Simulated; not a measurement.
Level of theory: DFT PBE, scalar-relativistic, plane waves, PAW. Cutoff 420 eV, Γ-centred meshes of about 0.25 Å⁻¹ or finer for metals and 0.3 Å⁻¹ for insulators (2π included), Gaussian smearing. No spin polarisation.

A is a structure of RbZn4As3 on record, a measured cell (COD). B is the lowest cell that a search over 30 trial structures found without seeing A, relaxed at this level.

A.

```cif
data_structure
_symmetry_space_group_name_H-M 'P4/mmm'
_symmetry_Int_Tables_number 123
_cell_length_a 4.1714
_cell_length_b 4.1714
_cell_length_c 10.3550
_cell_angle_alpha 90.000
_cell_angle_beta 90.000
_cell_angle_gamma 90.000
_cell_volume 180.18
loop_
_atom_site_label
_atom_site_type_symbol
_atom_site_symmetry_multiplicity
_atom_site_Wyckoff_symbol
_atom_site_fract_x
_atom_site_fract_y
_atom_site_fract_z
_atom_site_occupancy
Rb1 Rb 1 b 0.00000 0.00000 0.50000 1
Zn1 Zn 4 i 0.00000 0.50000 0.15912 1
As1 As 2 h 0.50000 0.50000 0.29233 1
As2 As 1 a 0.00000 0.00000 0.00000 1
```

B.

```cif
data_structure
_symmetry_space_group_name_H-M 'P4/mmm'
_symmetry_Int_Tables_number 123
_cell_length_a 4.2059
_cell_length_b 4.2059
_cell_length_c 10.5204
_cell_angle_alpha 90.000
_cell_angle_beta 90.000
_cell_angle_gamma 90.000
_cell_volume 186.10
loop_
_atom_site_label
_atom_site_type_symbol
_atom_site_symmetry_multiplicity
_atom_site_Wyckoff_symbol
_atom_site_fract_x
_atom_site_fract_y
_atom_site_fract_z
_atom_site_occupancy
Rb1 Rb 1 b 0.00000 0.00000 0.50000 1
Zn1 Zn 4 i 0.00000 0.50000 0.84316 1
As1 As 1 a 0.00000 0.00000 0.00000 1
As2 As 2 h 0.50000 0.50000 0.71084 1
```

Task: Relax A in the same way. Is it the structure of B, and which is lower?

Result: A relaxes into the same structure; its volume changes by 3.3 % to 23.27 Å³/atom. The two are level, and the search found it.

Some candidate types were left out of the draw beforehand, so a known form may be missing.

Run times: 3 of the runs behind this (PBE cell relaxation; inputs of 8 atoms) needed 3.1 to 3.6 min of wall time each, on one thread of Arm Neoverse V1. Launch command: `dft run input.yaml --threads 1 --pin off --max-ram 2560MiB --backend cpu --events-out ev --progress --plain --runs-dir out`. The hosts were shared, and the program was a development build.
